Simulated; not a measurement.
# ZnPt3: compression at zero temperature

One table from this session's results is given with a row withheld; the runs are named, their logs left out.

Program: an electronic-structure code. Level of theory: DFT PBEsol, scalar-relativistic, plane waves, PAW. These are calculated values, not measurements.

1 further run of the same task is left out (set aside as unsound or not needed).

## Starting point

The structure is cubic, space group Pm-3m (No. 221). The conventional cell has a = 3.875 Å, b = 3.875 Å, c = 3.875 Å, α = 90.00°, β = 90.00°, γ = 90.00°. Zn (site symmetry m-3m) has 12 Pt at 2.74 Å in its first shell of neighbours. Around Pt (site symmetry 4/mmm) lie 4 Zn at 2.74 Å and 8 Pt at 2.74 Å.

Coordinates:

```
CELL_PARAMETERS angstrom
3.87469 0.00000 0.00000
0.00000 3.87469 0.00000
0.00000 0.00000 3.87469
ATOMIC_POSITIONS crystal
Zn 0.00000 0.00000 0.00000
Pt 0.00000 0.50000 0.50000
Pt 0.50000 0.00000 0.50000
Pt 0.50000 0.50000 0.00000
```

This cell was relaxed beforehand with the same method: volume 14.54 Å³/atom, gap on the mesh none (metal).

Set-up of the first run:

File input.yaml:

```yaml
crystal:
  lattice:
    - [3.9114947682, 0.0, 0.0]
    - [0.0, 3.9114947682, 0.0]
    - [0.0, 0.0, 3.9114947682]
  atoms:
    - { symbol: Zn, position: [0.0, 0.0, 0.0] }
    - { symbol: Pt, position: [0.0, 0.5, 0.5] }
    - { symbol: Pt, position: [0.5, 0.0, 0.5] }
    - { symbol: Pt, position: [0.5, 0.5, 0.0] }
basis:
  ecutwfc: 420
kpoints:
  mp_grid: { grid: [12, 12, 12] }
hamiltonian:
  xc: pbesol
scf:
  occupations: { method: gaussian, width: 0.1 }
output:
  forces: true
  stress: true
  eigenvalues: true
relax:
  adjacent_minimum: "off"
  f_tol: 0.008
  max_steps: 50
  cell: { stress_tol: 0.08, p_target: -3.0 }
```

Started as:

```
> dft run input.yaml --threads 1 --pin off --max-ram 2560MiB --backend cpu --events-out ev --progress --plain --runs-dir out
```

Steps of the session up to this table: Relaxing at -3 GPa; Target pressure 3 GPa; 8 GPa; Relaxing at 15 GPa; 30 GPa; Target pressure 60 GPa.

One of the session's tables, all rows but one given; the rest of the session is left out.

It belongs to the step «Volume, cell and gap against pressure». Lengths are those of the vectors of the cell that was run:

| P (GPa) | V (Å³/atom) | a (Å) | b (Å) | c (Å) | ΔH (eV/atom) |
| --- | --- | --- | --- | --- | --- |
| -3 | 14.73 | 3.891 | 3.891 | 3.891 | -0.274 |
| 0 | 14.54 | 3.875 | 3.875 | 3.875 | 0.000 |
| 3 | ? | ? | ? | ? | ? |
| 8 | 14.11 | 3.836 | 3.836 | 3.836 | 0.715 |
| 15 | 13.79 | 3.807 | 3.807 | 3.807 | 1.324 |
| 30 | 13.22 | 3.754 | 3.754 | 3.754 | 2.588 |
| 60 | 12.39 | 3.673 | 3.673 | 3.673 | 4.980 |

Estimate the missing values for P (GPa) = 3.

Worked estimate for «V (Å³/atom)». A straight line through the neighbours (0, 14.54) and (8, 14.11) gives 14.54 + (14.11 − 14.54) × (3 − 0) / (8 − 0) = 14.38; a parabola fitted to 4 rows on both sides gives 14.37.

**Answer.** V (Å³/atom): 14.37; a (Å): 3.860; b (Å): 3.860; c (Å): 3.860; ΔH (eV/atom): 0.271. In «V (Å³/atom)» the line misses by +0.01 and the parabola by 0.00.

ΔH is E + PV over the energy at zero pressure; a, b and c are the vectors of the computed cell. 

Cost: 7 timed runs behind this (inputs of 4 atoms) needed 18 to 86 s of wall time each (median 20 s), on one thread of Arm Neoverse N1 or Intel Xeon 6975P-C (Granite Rapids). For example: PBEsol cell relaxation, 86 s. The hosts were shared, and the program was a development build.
